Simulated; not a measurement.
## K3SiF7 — quadrupolar parameters

The cell is a computed structure from the Materials Project (it need not be an observed phase).

Space group P4/mbm (No. 127); a = 7.6098, c = 5.5061 Å.

| site | Wyckoff | site symmetry | x | y | z |
| --- | --- | --- | --- | --- | --- |
| K1 | 4h | m.2m | 0.3076 | 0.8076 | 0.5000 |
| K5 | 2a | 4/m.. | 0.5000 | 0.5000 | 0.0000 |
| Si | 2d | m.mm | 0.0000 | 0.5000 | 0.0000 |
| F9 | 8k | ..m | 0.1104 | 0.6104 | 0.7800 |
| F17 | 2b | 4/m.. | 0.0000 | 0.0000 | 0.5000 |
| F19 | 4g | m.2m | 0.6573 | 0.1573 | 0.0000 |

One atom of each set is listed.

All values are calculated (DFT, PBE, plane waves and PAW, scalar-relativistic, 420 eV cutoff, Γ-centred 3×3×4 k-points, Fermi–Dirac smearing 0.02 eV), not measured.

C_Q = eQV_zz/h, which is 24.18 MHz for Q = 1 b and V_zz = 10²¹ V/m²; η = (V_xx − V_yy)/V_zz.

⁴¹K: I = 3/2, Q = 73.40 mb. Nuclear quadrupole moments: year-2017 set (Pyykkö).

**Question.** What field gradients does the calculation give at each kind of site?

**Answer.** 

| site | atoms | first shell | V_zz (10²¹ V/m²) | η | C_Q (MHz) |
| --- | --- | --- | --- | --- | --- |
| K1 | 4 | 10 F at 2.62–2.84 Å | -0.21 | 0.75 | -0.370 |
| K5 | 2 | 14 F at 2.75–3.31 Å | -1.61 | 0.00 | -2.85 |
| Si | 2 | 6 F at 1.69–1.70 Å | 0.26 | 0.62 | – |
| F9 | 8 | 1 Si at 1.70 Å; also 5 K at 2.62–3.31 Å | 11.38 | 0.10 | – |
| F17 | 2 | 6 K at 2.75–2.76 Å | 0.44 | 0.00 | – |
| F19 | 4 | 1 Si at 1.69 Å; also 4 K at 2.78–2.87 Å | 10.41 | 0.04 | – |

An axis of threefold or higher order runs through K5 and F17, so V_zz lies along it and η is zero. At F9 and F19 V_zz points along its bond to Si (within 2°) in each case.

Si, F have no stable isotope with a ground-state quadrupole moment in the table, so no C_Q is given.

The largest force is 0.3 eV/Å, so the atoms aren't at the calculated equilibrium and relaxing them would move these values.

The run behind this (22 atoms in its input) took 53 s (wall time) on one thread of Arm Neoverse N1. Command: `dft run input.yaml --threads 1 --pin off --max-ram 2560MiB --backend cpu --events-out ev --progress --plain --runs-dir out`. The host was shared, so the time is rough. The program was a development build.
